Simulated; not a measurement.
**TaP: the effect of Hubbard term**

Crystal: TaP.

```
CELL_PARAMETERS angstrom
-1.66250 1.66250 5.70070
1.66250 -1.66250 5.70070
1.66250 1.66250 -5.70070
ATOMIC_POSITIONS crystal
Ta 0.74958 0.74958 0.00000
Ta 0.49958 0.99958 0.50000
P 0.16642 0.16642 0.00000
P 0.91642 0.41642 0.50000
```

The cell is a database's computed one.

Alike in all runs:

```yaml
Program: an electronic-structure code
Task: density of states
Functional: PBEsol
Potentials_or_basis: all-electron LAPW, scalar-relativistic
Cutoff: 235 eV (chosen from the basis error)
Basis_error_allowed: 0.002 eV/atom
k_mesh: 11 × 11 × 11
Occupations: fermi-dirac, width 0.05 eV
Spin: no spin polarisation
```

Question: One run gave: pressure 4.9 GPa. Which Hubbard term did it use?
A. Ta d U = 6 eV
B. Ta d U = 2 eV
C. Ta d U = 4 eV
D. Ta d U = 8 eV
E. none

Answer: D.

```tsv
Hubbard term	pressure (GPa)
none	-4.2
Ta d U = 2 eV	-3.1
Ta d U = 4 eV	-1.7
Ta d U = 6 eV	-0.2
Ta d U = 8 eV	4.9
```

Caveats: U is the effective U less J, on atomic orbitals that reach past the spheres (some runs); U without spin polarisation on a metal has little footing (some runs); the U is typed as a test and isn't derived for this compound (some runs).

Run times: 5 timed runs behind this (inputs of 4 atoms) needed 3 to 5.7 min of wall time each (median 3.7 min), on 2 threads of Intel Xeon at 2.5 GHz (Skylake/Cascade Lake). Launch command: `dft run input.yaml --threads 2 --pin off --max-ram 8192MiB --backend cpu --events-out ev --progress --plain --runs-dir out`. The hosts were shared, so the times are rough. The program was a development build.
